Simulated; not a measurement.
## Settings compared: ZrSiRu

The command:

```bash
dft run input.yaml --threads 1 --pin off --max-ram 2560MiB --backend cpu --events-out ev --progress --plain --runs-dir out
```

Input:

```yaml
crystal:
  lattice:
    - [3.367007, 5.831827, 0.0]
    - [-3.367007, 5.831827, 0.0]
    - [0.0, 0.0, 3.699285]
  atoms:
    - { symbol: Ru, position: [0.248, 0.752, 0.0] }
    - { symbol: Ru, position: [0.752, 0.0, 0.0] }
    - { symbol: Ru, position: [0.0, 0.248, 0.0] }
    - { symbol: Zr, position: [0.58, 0.42, 0.5] }
    - { symbol: Zr, position: [0.42, 0.0, 0.5] }
    - { symbol: Zr, position: [0.0, 0.58, 0.5] }
    - { symbol: Si, position: [0.0, 0.0, 0.5] }
    - { symbol: Si, position: [0.3333, 0.3334, 0.0] }
    - { symbol: Si, position: [0.6667, 0.6666, 0.0] }
  symmetry: { tolerance: 0.0003 }
kpoints:
  mp_grid: { grid: [3, 3, 5], shift: [0, 0, 0] }
magnetization:
  spin_polarized: false
scf:
  occupations: { method: fermi_dirac }
hamiltonian:
  pseudopotentials: { kind: paw }
  xc: pbe
basis:
  ecutwfc: 420
output:
  forces: true
  stress: true
  eigenvalues: true
```

Origin of the cell: a database entry, scaled a little.

The smearing width isn't typed, so it takes its default of 0.1 eV.

Output of this run (shortened):

```
Warning: the atoms were moved onto the symmetric positions of the space group found under crystal.symmetry.tolerance 3.0e-4 (fractional; no operation is sought that the atoms, as they stand i […]
Pseudopotentials: kind: paw
Pseudopotential: Ru, paw, valence charge 16, recommended cutoff 420 eV (normal), Ru.paw
Pseudopotential: Zr, paw, valence charge 12, recommended cutoff 420 eV (normal), Zr.paw
Pseudopotential: Si, paw, valence charge 4, recommended cutoff 420 eV (normal), Si.paw
Functional definition: PBE
  exchange = pbe_x(kappa = kappa, mu = beta*pi^2/3)
  correlation = pbe_c(beta = beta)
Crystal: 9 atoms, lattice volume = 145.277 Å³
Basis set: ecut = 420 eV, 2833 PW (Γ), exchange–correlation on 96×96×50 points (8 copies of the dense FFT grid, shifted against one another)
Bands: 58, of which v1, the nominal top of the filled ones, is band 48 counted from 1 (47 counted from 0)
Symmetry: 12 space group operations
[… 8 lines left out …]
Initial density: superposition of atomic densities (neutral atoms: chi_scale 0, normalization atom), corrected by the library's trained network
Functional: x = pbe(κ = 0.804, μ = 0.219515), c = pbe(β = 0.066725)
SCF iter   1: F=—  HF=-32103.446923 eV  Δρ=5.66e-3  dr2=5.01e-2
SCF iter   2: F=—  HF=-32103.443605 eV  Δρ=2.54e-3  dr2=1.18e-2
SCF iter   3: F=—  HF=-32103.441853 eV  Δρ=5.07e-4  dr2=8.13e-4
SCF iter   4: F=—  HF=-32103.441713 eV  Δρ=1.29e-4  dr2=3.98e-5
SCF iter   5: F=—  HF=-32103.441656 eV  Δρ=4.01e-5  dr2=2.02e-6
SCF iter   6: F=-32103.441655 eV  HF=-32103.441655 eV  Δρ=6.54e-6  dr2=4.98e-8
SCF 1 converged in 6 iterations: F = -32103.441655 eV  dr2 = 4.98e-8
SCF converged after 6 iterations
Free energy (F): -32103.441655 eV
Harris-Foulkes:  -32103.441655 eV  (|F-HF|=1.78e-8)
Internal energy: -32103.273249 eV  (E = F + TS)
E sigma→0 (E₀):  -32103.357452 eV
Entropy (-TS):   -0.168406 eV (-18.712 meV/atom)
Fermi energy:    16.348402 eV
--- Per-component energies (eV) ---
  E_band       = -571.831119
  E_kinetic    = 2674.614289
  E_local      = -7236.784693  (includes V_loc(G=0)·N_el)
  E_nonlocal   = 1343.551290
  E_hartree    = 2500.685092
  E_xc         = -1229.729002
  E_vxc        = -1440.738878  (∫ρ·V_xc dr)
  E_paw        = -20782.722824  (= ΣΔE_a)
  E_vpaw       = -913.848268  (= ΣTr[D̂ρ^β])
  E_aug_tail   = -0.000465  (compensation charges beyond the density's cutoff)
  E_ewald      = -9372.886936
  E_smearing   = -0.168406  (= −TS)
  Σ components = -32103.441655   (vs F -32103.441655, Δ=0.00e0)
--- Forces (eV/Å), atoms counted from 1 ---
  atom   1  Ru    -0.472008     0.000000     0.000000
  atom   2  Ru     0.236004     0.408771     0.000000
  atom   3  Ru     0.236004    -0.408771     0.000000
  atom   4  Zr     0.344472    -0.000000     0.000000
  atom   5  Zr    -0.172236    -0.298321     0.000000
  atom   6  Zr    -0.172236     0.298321     0.000000
  atom   7  Si     0.000000     0.000000     0.000000
  atom   8  Si     0.000000     0.000000     0.000000
  atom   9  Si     0.000000     0.000000     0.000000
  max |Σ_I F_I| component: 1.25e-16 eV/Å
--- Stress (GPa, compression-positive) ---
       -2.001786       0.000000       0.000000
        0.000000      -2.001786       0.000000
        0.000000       0.000000       0.223756
  P = ⅓ Tr σ = -1.2599 GPa (-12.599 kbar)
```

The same input was run again with these changes:

1. `hamiltonian.hubbard` default → { sites: [{ species: Ru, l: d, u_eff: 3.0 }], double_counting: fll }
2. `hamiltonian.hubbard` default → { sites: [{ species: Zr, l: d, u_eff: 2.0 }], double_counting: fll }; `hamiltonian.xc` pbe → lda
3. `scf.n_extra_bands` default → 32; `hamiltonian.xc` pbe → r2scan; `accuracy` default → low
4. `kpoints.mp_grid.shift` [0, 0, 0] → [0.5, 0.5, 0.5]; `scf.initial_density.chi_scale` default → 0.0

| run | end | SCF iterations | P (GPa) | max force component (eV/Å) | moment (μB) | ΔE(σ→0) (meV/atom) |
| --- | --- | --- | --- | --- | --- | --- |
| base | converged | 6 | -1.26 | 0.472 | – | 0 |
| 1 | converged | 10 | -1.43 | 0.445 | – | – |
| 2 | converged | 10 | -9.02 | 0.512 | – | – |
| 3 | converged | 8 | -3.41 | 0.534 | – | – |
| 4 | converged | 8 | -1.41 | 0.456 | – | -10.22 |

Energies are compared only where functional, datasets, charge and starting cell are the same.

Not properties of the system: run 3 (too coarse or loose: `accuracy` = low).

Caveats of the base run: no moments, though an odd count or open d shells may carry them; the k mesh is coarse if the cell is a metal.

Run 3: the cutoff lies below the datasets' advice.
Run 4: the k mesh keeps only part of the crystal's symmetry.

The base run took 7.5 s on 1 thread of Arm Neoverse V1 (shared host), peak memory 0.38 GiB, from the program's own first density.
